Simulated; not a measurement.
## Relaxing GeSe2

These are results of an electronic-structure code, DFT PBEsol, scalar-relativistic, plane waves, PAW, not measurements. Run with 420 eV cutoff, 8×8×8 k-mesh, Gaussian smearing of 0.02 eV, no spin polarisation.

What was changed in SiS2: S → Se, Si → Ge on all its sites, cell and atoms relaxed.

Command:

```bash
dft run input.yaml --threads 1 --pin off --max-ram 2560MiB --backend cpu --events-out ev --progress --plain --runs-dir out
```

Input:

```yaml
crystal:
  lattice:
    - [-2.9546374583, 2.9546374583, 4.664749101]
    - [2.9546374583, -2.9546374583, 4.664749101]
    - [2.9546374583, 2.9546374583, -4.664749101]
  atoms:
    - { symbol: Ge, position: [0.0, 0.0, 0.0] }
    - { symbol: Ge, position: [0.75, 0.25, 0.5] }
    - { symbol: Se, position: [0.375, 0.3696798757, 0.4946798757] }
    - { symbol: Se, position: [0.6303201243, 0.125, 0.0053201243] }
    - { symbol: Se, position: [0.875, 0.8803201243, 0.5053201243] }
    - { symbol: Se, position: [0.1196798757, 0.625, 0.9946798757] }
basis:
  ecutwfc: 420
kpoints:
  mp_grid: { grid: [8, 8, 8] }
hamiltonian:
  xc: pbesol
scf:
  occupations: { method: gaussian, width: 0.02 }
output:
  forces: true
  stress: true
  eigenvalues: true
relax:
  adjacent_minimum: "off"
  f_tol: 0.01
  max_steps: 60
  cell: { stress_tol: 0.1 }
```

F is the free energy. Steps run on the plane waves of an earlier cell, but the last one, and at times one on the way, on a freshly chosen basis, so a repeated geometry can differ a little in energy.

Steps:

```
step F − F(1) (eV) largest force component (eV/Å) V (Å³/atom) P (GPa)
   1         0.0000                           0.011       27.148     0.02
   2        -0.0014                           0.003       27.099     0.00
   3        -0.0048                           0.012       26.943    -0.02
   4        -0.0049                           0.011       26.745     0.02
   5        -0.0050                           0.000       26.834     0.00
   6        -0.0048                           0.000       26.834     0.00
```

Relaxed structure:

```yaml
crystal:
  lattice:
    - [-2.89519, 2.89519, 4.80203]
    - [2.89519, -2.89519, 4.80203]
    - [2.89519, 2.89519, -4.80203]
  atoms:
    - { symbol: Ge, position: [0.00000, 0.00000, 0.00000] }
    - { symbol: Ge, position: [0.75000, 0.25000, 0.50000] }
    - { symbol: Se, position: [0.37500, 0.37561, 0.50061] }
    - { symbol: Se, position: [0.62439, 0.12500, 0.99939] }
    - { symbol: Se, position: [0.87500, 0.87439, 0.49939] }
    - { symbol: Se, position: [0.12561, 0.62500, 0.00061] }
```

The structure is tetragonal, space group I-42d (No. 122). Conventional cell: a = 5.790 Å, b = 5.790 Å, c = 9.604 Å, α = 90.00°, β = 90.00°, γ = 90.00°. Ge (site symmetry -4) is surrounded by 4 Se at 2.38 Å. Se (site symmetry 2) has 2 Ge at 2.38 Å as nearest neighbours.

The run converged. The run took 3.2 min on 1 thread of Intel(R) Xeon(R) Platinum 8488C (Sapphire Rapids), with other jobs on the host, peak memory 0.73 GiB.